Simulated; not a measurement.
# Cd2SeS (P3m1): band structure with HSE06

Aim: the band structure of Cd2SeS with HSE06.

Program: an electronic-structure code. These are calculated values, not measurements. Logs are shortened: lines on timing, memory, paths and dates and some standing lists are left out, and cuts for length are marked.

## Step 1: Starting point

The structure is trigonal, space group P3m1 (No. 156). The conventional cell has a = 4.298 Å, b = 4.298 Å, c = 7.008 Å, α = 90.00°, β = 90.00°, γ = 120.00°. Cd (site symmetry 3m) is surrounded by 3 S at 2.60 Å and 1 Se at 2.69 Å. Cd (site symmetry 3m) is surrounded by 1 S at 2.58 Å and 3 Se at 2.66 Å. Se (site symmetry 3m) has 4 Cd at 2.66 to 2.69 Å as nearest neighbours. S (site symmetry 3m) has 4 Cd at 2.58 to 2.60 Å as nearest neighbours.

The cell comes from a database or a generator and needn't be the stable form of this composition.

## Step 2: Band structure, HSE06

Input file input:

```
crystal:
  lattice:
    - [4.2976524075, 0.0, 0.0]
    - [-2.1488262038, 3.7218761616, 0.0]
    - [0.0, 0.0, 7.0078730001]
  atoms:
    - { symbol: Cd, position: [0.3333333333, 0.6666666667, 0.009644] }
    - { symbol: Cd, position: [0.0, 0.0, 0.490227] }
    - { symbol: Se, position: [0.3333333333, 0.6666666667, 0.625746] }
    - { symbol: S, position: [0.0, 0.0, 0.122382] }
hamiltonian:
  xc: hse06
  pseudopotentials: { kind: paw }
kpoints:
  mp_grid: { grid: [6, 6, 4] }
  band_path:
    path:
      - [[0.0, 0.0, 0.0], [0.5, 0.0, 0.0], [0.3333333333, 0.3333333333, 0.0], [0.0, 0.0, 0.0], [0.0, 0.0, 0.5], [0.5, 0.0, 0.5], [0.3333333333, 0.3333333333, 0.5], [0.0, 0.0, 0.5]]
      - [[0.5, 0.0, 0.5], [0.5, 0.0, 0.0]]
      - [[0.3333333333, 0.3333333333, 0.0], [0.3333333333, 0.3333333333, 0.5]]
    npoints: 4
scf:
  occupations: { method: fermi_dirac, width: 0.05 }
  n_extra_bands: 10
output:
  forces: true
  stress: true
  eigenvalues: true
  fatbands: false
  write_density: true
  write_potential: true
  elf: true
  volumetric_format: npy
```

Potentials or basis: built-in PAW.

The program printed:

```text
Warning: output.stress: scf.convergence.dr2_threshold = 1e-7 eV (the SCF's general default) is looser than the 4e-10 eV advised for a printed stress (1e-10 eV for each atom of the cell: 4). What an SCF threshold leaves in a stress goes as its square root, and in the free energy as the threshold itself, and one threshold admits the most on a small cell: of the crystals measured, under no hybrid functional and no lock of the moments, on runs that ended without the residual-converged pass, on stresses that held no estimate of that error, the worst erred by over 100 MPa in a component at 1e-7 eV an atom and by under 5 at 1e-10. Set scf.convergence.dr2_threshold to 4e-10 eV or tighter. The threshold is an SCF's pass mark: one that does not reach it within its budget of iterations ends unconverged, or closes short of it on a stop that the run arms, and scf.convergence.dr2_threshold's page says what that costs each kind of run
Warning: output.stress: scf.exx.energy_threshold = 1e-6 eV is looser than the 4e-8 eV advised for a stress under a hybrid functional (1e-8 eV for each atom of the cell: 4). Every SCF of the exchange loop can meet its threshold on dr2 while the loop round them stops early: no threshold on dr2 bounds what that leaves in the stress. Set scf.exx.energy_threshold to 4e-8 eV or tighter. The threshold is the loop's pass mark: a loop that does not reach it within its budget of cycles ends unconverged, and scf.exx.energy_threshold's page has the law
scf.n_extra_bands = 10 over 31 filled bands (N_el = 62.0): the run solves 41 bands
GPUs: using 1 of 1 available (devices: 1).
Engine: dft, x86_64-unknown-linux-gnu
Pseudopotentials: kind: paw
Pseudopotential: Cd, paw, valence charge 20, recommended cutoff 420 eV (normal), Cd.paw
Pseudopotential: Se, paw, valence charge 16, recommended cutoff 420 eV (normal), Se.paw
Pseudopotential: S, paw, valence charge 6, recommended cutoff 420 eV (normal), S.paw
Functional definition: HSE06
  parameter a = 0.25
  parameter omega = 0.11/bohr
  exchange = pbe_x - a*pbe_x_sr(omega) + a*exact_x_sr(omega)
  correlation = pbe_c
device memory: the entry about to start is reckoned to put 1.4 GiB on a device that reports 58.7 GiB free (of which the cap on the GPU budget leaves the run 18.0 GiB)
GPU FFT provider: cuFFT
GPU libraries: cuBLAS 13.8.2, cuFFT 12.4.0, cuSOLVER 12.3.4
Crystal: 4 atoms, lattice volume = 112.093 Å³
Basis set: ecut = 420 eV, 2189 PW (Γ), exchange–correlation on 60×60×96 points (8 copies of the dense FFT grid, shifted against one another)
Bands: 41, of which v1, the nominal top of the filled ones, is band 31 counted from 1 (30 counted from 0)
Symmetry: 6 space group operations
Space group: P3m1 (ITA 156), of the structure as read, at distance tolerance 4.8e-5 Å
k-points: 24 of 144 (time reversal used)
Non-local potential: Cd, projectors of the file, l = 0: 3, l = 1: 2, l = 2: 2, l = 3: 1
Non-local potential: Se, projectors of the file, l = 0: 2, l = 1: 2, l = 2: 3, l = 3: 1
Non-local potential: S, projectors of the file, l = 0: 2, l = 1: 2, l = 2: 2
PAW form: soft (Blöchl's): semilocal exchange-correlation on the pseudo side does not see the compensation charge
PAW frozen core: Cd, regenerated for the run's functional, and the local potential with it (the file was generated under x = pbe(κ = 0.804, μ = 0.2195149727645171), c = pbe(β = 0.06672455060314922))
[... 66 lines left out ...]
device memory: the entry about to start is reckoned to put 0.9 GiB on a device that reports 58.8 GiB free (of which the cap on the GPU budget leaves the run 18.0 GiB)
NSCF: frozen V_eff on 39 k-points, pencils in batches of 32, up to order 184
hybrid SCF converged: 3 outer / 15 inner (+3 warm-up), last move |dexx| = 6.61e-10 eV, tail = 2.09e-10 eV
Stability not checked: this state was not tested for a lower state beside it, because the functional holds exact exchange (a hybrid, or Hartree-Fock), whose exchange loop this test does not read (fock_operator; see scf.lower_state_search)
Free energy (F): -22892.289393 eV
Frozen-core exchange: fock
Harris-Foulkes:  -22892.289393 eV  (|F-HF|=2.91e-11)
Internal energy: -22892.289393 eV  (E = F + TS)
E sigma→0 (E₀):  -22892.289393 eV
Fermi energy:    6.775244 eV
--- Per-component energies (eV) ---
  E_band       = -1606.237688
  E_kinetic    = 1234.228108
  E_local      = -10822.425486  (includes V_loc(G=0)·N_el)
  E_nonlocal   = -498.996316
  E_hartree    = 5077.728207
  E_xc         = -442.642408
  E_vxc        = -498.297587  (∫ρ·V_xc dr)
  E_exx        = -256.055508  (= α·E_x^exact, valence–valence)
  E_paw        = -10543.696828  (= ΣΔE_a)
  E_vpaw       = -664.091642  (= ΣTr[D̂ρ^β])
  E_aug_tail   = -0.000592  (compensation charges beyond the density's cutoff)
  E_ewald      = -6638.060231
  E_core_change = -2.368339  (= ΣΔE_core)
  E_smearing   = -0.000000  (= −TS)
  E_closure    = 0.000000  (closes the sum)
  Σ components = -22892.289393   (vs F -22892.289393, Δ=0.00e0)
--- Forces (eV/Å), atoms counted from 1 ---
  atom   1  Cd     0.00000000     0.00000000     0.02077082
  atom   2  Cd    -0.00000000    -0.00000000    -0.02161766
  atom   3  Se     0.00000000     0.00000000     0.00038062
  atom   4  S     -0.00000000    -0.00000000     0.00047453
  max |Σ_I F_I| component: 8.32e-6 eV/Å
--- Stress (GPa, compression-positive) ---
       -1.477392       0.000000      -0.000000
        0.000000      -1.477392      -0.000000
        0.000000      -0.000000      -1.518076
  P = ⅓ Tr σ = -1.4910 GPa (-14.910 kbar)
--- Band table (eV; the first three rows and the last of 24) ---
  k-point 0: bands = ["-100.7041", "-100.5990", "-60.4456", "-60.4315", "-60.4315", "-60.3332", "-60.3332", "-60.3191", "-44.1010", "-44.0971", "-44.0971", "-44.0896", "-44.0896", "-7.4663", "-7.0855", "-3.0731", "-3.0731", "-3.0524", "-2.9463", "-2.9463", "-2.7543", "-2.7543", "-2.6392", "-2.6392", "-2.3587", "1.4939", "4.9684", "4.9684", "5.7533", "5.9366", "5.9366", "7.5593", "9.2882", "13.0606", "13.0606", "13.3694", "14.2025", "14.2025", "14.4569", "16.4733", "16.4733"]
  k-point 1: bands = ["-100.7041", "-100.5990", "-60.4456", "-60.4315", "-60.4315", "-60.3332", "-60.3332", "-60.3191", "-44.1010", "-44.0971", "-44.0971", "-44.0896", "-44.0896", "-7.4102", "-7.1371", "-3.0704", "-3.0704", "-3.0047", "-2.9539", "-2.9539", "-2.7475", "-2.7475", "-2.6419", "-2.6419", "-2.5362", "2.0203", "4.7546", "5.0373", "5.0373", "5.8546", "5.8546", "8.4452", "9.3735", "12.8495", "13.1340", "13.1340", "13.8283", "13.9117", "13.9117", "16.8034", "16.9594"]
  k-point 2: bands = ["-100.7041", "-100.5990", "-60.4456", "-60.4314", "-60.4314", "-60.3332", "-60.3332", "-60.3191", "-44.1010", "-44.0971", "-44.0971", "-44.0896", "-44.0896", "-7.3004", "-7.2425", "-3.0672", "-3.0672", "-2.9617", "-2.9617", "-2.8768", "-2.7803", "-2.7403", "-2.7403", "-2.6451", "-2.6451", "3.1679", "3.3689", "5.1232", "5.1232", "5.7556", "5.7556", "9.1694", "9.4485", "12.5393", "13.0711", "13.3696", "13.3696", "13.4874", "13.4874", "17.2875", "17.4768"]
  k-point 23: bands = ["-100.7041", "-100.5991", "-60.4457", "-60.4316", "-60.4313", "-60.3333", "-60.3330", "-60.3191", "-44.1010", "-44.0971", "-44.0970", "-44.0896", "-44.0896", "-7.0456", "-6.9517", "-2.9397", "-2.9374", "-2.8873", "-2.8485", "-2.7608", "-2.7477", "-2.6810", "-2.6703", "-2.2363", "-2.2154", "1.7211", "1.8703", "3.2768", "3.6322", "4.5895", "4.8799", "10.8305", "10.8551", "12.4779", "12.8000", "12.9328", "13.6273", "15.8044", "15.9336", "16.0087", "16.3321"]
```

bands.tsv:

```text
[... 60 lines left out ...]
5.957069	-107.479347	-107.374306	-67.220909	-67.206832	-67.206553	-67.108541	-67.108291	-67.094368	-50.876246	-50.872310	-50.872284	-50.864828	-50.864815	-13.820841	-13.726969	-9.714994	-9.712672	-9.662533	-9.623748	-9.535998	-9.522908	-9.456291	-9.445583	-9.011554	-8.990633	-5.054150	-4.904985	-3.498473	-3.143054	-2.185697	-1.895367	4.055230	4.079892	5.702701	6.024751	6.157546	6.852036	9.029144	9.158353	9.233455	9.556854
```

rho_z.tsv:

```text
# z_ang	rho[e/angstrom^3]
# format = dft-planar-average/11
# lattice	4.297652408	0.000000000	0.000000000
# lattice	-2.148826204	3.721876162	0.000000000
# lattice	0.000000000	0.000000000	7.007873000
# sites	4
# site	48	-0.000000000	2.481250774	0.067583927
# site	48	0.000000000	-0.000000000	3.435448557
# site	34	-0.000000000	2.481250774	4.385148498
# site	16	0.000000000	-0.000000000	0.857637513
0.000000	1.376256e0
0.145997	1.409660e0
0.291995	1.245961e0
0.437992	9.703048e-1
0.583989	6.930997e-1
0.729987	4.870181e-1
[... 40 lines left out ...]
6.715878	8.205505e-1
6.861876	1.149372e0
```

Run time: 2 min. Hardware: 1 × NVIDIA H100 80GB HBM3 with 2 threads of AMD EPYC 7R13 (Zen 3), shared host; peak memory 4.1 GiB.

What came out:

| Item | Value |
| --- | --- |
| Free energy | -22892.2894 eV |
| Pressure | -1.5 GPa |
| Largest force | 0.022 eV/Å |
| Band gap on the k mesh | 1.62 eV, direct |
| Band gap along the path | 1.62 eV, direct |

Forces on the atoms (eV/Å):
```
Cd   0.000  0.000  0.021
Cd   0.000  0.000 -0.022
Se   0.000  0.000  0.000
S    0.000  0.000  0.000
```

Levels at the corners of the path, in eV from the valence-band top:
```csv
point,band 28,band 29,band 30,band 31,band 32,band 33,band 34,band 35
Γ,-0.97,-0.18,0.00,0.00,1.62,3.35,7.12,7.12
M,-2.70,-1.98,-1.38,-0.78,4.22,4.48,5.73,7.11
K,-3.12,-2.04,-1.82,-1.72,5.28,5.55,5.98,7.82
Γ,-0.97,-0.18,0.00,0.00,1.62,3.35,7.12,7.12
A,-0.81,-0.81,-0.18,-0.18,3.23,3.51,6.60,7.13
L,-1.69,-1.57,-1.28,-1.14,3.99,4.03,5.88,6.07
H,-2.66,-2.30,-1.35,-1.06,4.89,4.92,6.54,6.86
A,-0.81,-0.81,-0.18,-0.18,3.23,3.51,6.60,7.13
L,-1.69,-1.57,-1.28,-1.14,3.99,4.03,5.88,6.07
M,-2.70,-1.98,-1.38,-0.78,4.22,4.48,5.73,7.11
K,-3.12,-2.04,-1.82,-1.72,5.28,5.55,5.98,7.82
H,-2.66,-2.30,-1.35,-1.06,4.89,4.92,6.54,6.86
```

Caveat: the PAW data sets come from PBE, with cores solved anew for the run's functional, which leaves a small shift of forces and pressure; the thresholds are loose for stress.
